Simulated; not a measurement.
# AlGaN2: straining the crystal, a stretch of c alone

The task here is to estimate one member of a computed series from the others.

Program: an electronic-structure code. Level of theory: DFT LDA, scalar-relativistic, plane waves, PAW. These are calculated values, not measurements.

2 further runs of the same task are left out: 2 set aside as unsound or not needed.

## Starting point

The structure is trigonal, space group P3m1 (No. 156). Conventional cell: a = 3.119 Å, b = 3.119 Å, c = 5.052 Å, α = 90.00°, β = 90.00°, γ = 120.00°. Around Al (site symmetry 3m) lie 4 N at 1.88 to 1.89 Å. Around Ga (site symmetry 3m) lie 4 N at 1.92 to 1.94 Å. Around N (site symmetry 3m) lie 3 Al at 1.89 Å and 1 Ga at 1.94 Å. Around N (site symmetry 3m) lie 1 Al at 1.88 Å and 3 Ga at 1.92 Å.

Coordinates:

```
CELL_PARAMETERS angstrom
3.11940 0.00000 0.00000
-1.55970 2.70148 0.00000
0.00000 0.00000 5.05209
ATOMIC_POSITIONS crystal
Al 0.00000 0.00000 0.99952
Ga 0.66667 0.33333 0.49720
N 0.66667 0.33333 0.11284
N 0.00000 0.00000 0.62684
```

It goes back to an entry of the Materials Project, which need not be the stable form.

This cell was relaxed beforehand with the same method: volume 10.64 Å³/atom, gap on the mesh 3.09 eV.

The unstrained cell comes from an earlier run at this level (4 atoms, E(σ→0) -4971.9219 eV, gap 3.09 eV over the zone).

The first run:

Contents of input.yaml:

```yaml
crystal:
  lattice:
    - [3.1194020556, 0.0, 0.0]
    - [-1.5597010278, 2.7014814247, 0.0]
    - [0.0, 0.0, 4.9510508111]
  atoms:
    - { symbol: Al, position: [0.0, 0.0, 0.9995151833] }
    - { symbol: Ga, position: [0.6666666667, 0.3333333333, 0.4972036928] }
    - { symbol: "N", position: [0.6666666667, 0.3333333333, 0.1128429974] }
    - { symbol: "N", position: [0.0, 0.0, 0.6268381366] }
basis:
  ecutwfc: 420
kpoints:
  mp_grid: { grid: [12, 12, 6] }
hamiltonian:
  xc: lda
scf:
  occupations: { method: gaussian, width: 0.02 }
output:
  forces: true
  stress: true
  eigenvalues: true
relax:
  adjacent_minimum: "off"
  f_tol: 0.008
  max_steps: 40
```

Launch:

```bash
dft run input.yaml --threads 1 --pin off --max-ram 2560MiB --backend cpu --events-out ev --progress --plain --runs-dir out
```

Steps of the session up to this table: The cell strained by -2.0 %; The gap over the whole zone at -2.0 %; At +2.0 %; The gap over the whole zone at +2.0 %; At -4.0 %; Band edges over the zone at -4.0 %; Strain +4.0 %; The gap over the whole zone at +4.0 %; Strain -6.0 %; Seeking the band edges at -6.0 %; The cell strained by +6.0 %; The gap over the whole zone at +6.0 %.

One table of the session follows, with a row left open; its other results are not shown here.

Lengths are those of the vectors of the cell that was run; stresses in GPa:

```
strain (%)  ΔE (meV/atom)  c (Å)
      -6.0           48.9  4.749
      -4.0              ?      ?
      -2.0            5.4  4.951
      +0.0            0.0  5.052
      +2.0            5.2  5.153
      +4.0           20.6  5.254
      +6.0           45.4  5.355
```

Q: Estimate the row for strain (%) = -4.0 from the others.

Worked estimate for «ΔE (meV/atom)». A straight line through the neighbours (-6.0, 48.9) and (-2.0, 5.4) gives 48.9 + (5.4 − 48.9) × (-4.0 + 6.0) / (-2.0 + 6.0) = 27.1; a parabola fitted to 3 rows on both sides gives 21.7.

**Answer.** ΔE (meV/atom): 21.8; c (Å): 4.850. In «ΔE (meV/atom)» the line misses by +5.3 and the parabola by -0.1.

ΔE is over the unstrained cell. Stress in GPa, positive in compression, on the Cartesian axes of the input.

To keep in mind: Warnings in the runs' records: stress scf threshold loose.

Cost: 15 timed runs behind this (inputs of 4 atoms) took 11 to 60 s of wall time each (median 20 s), on one thread of various Arm Neoverse and Intel Xeon processors. For example: LDA single point, 12 s; LDA cell relaxation, 27 s; LDA relaxation (6 runs), 30 to 60 s each. This isn't a like-for-like benchmark. The hosts were shared, and the program was a development build.
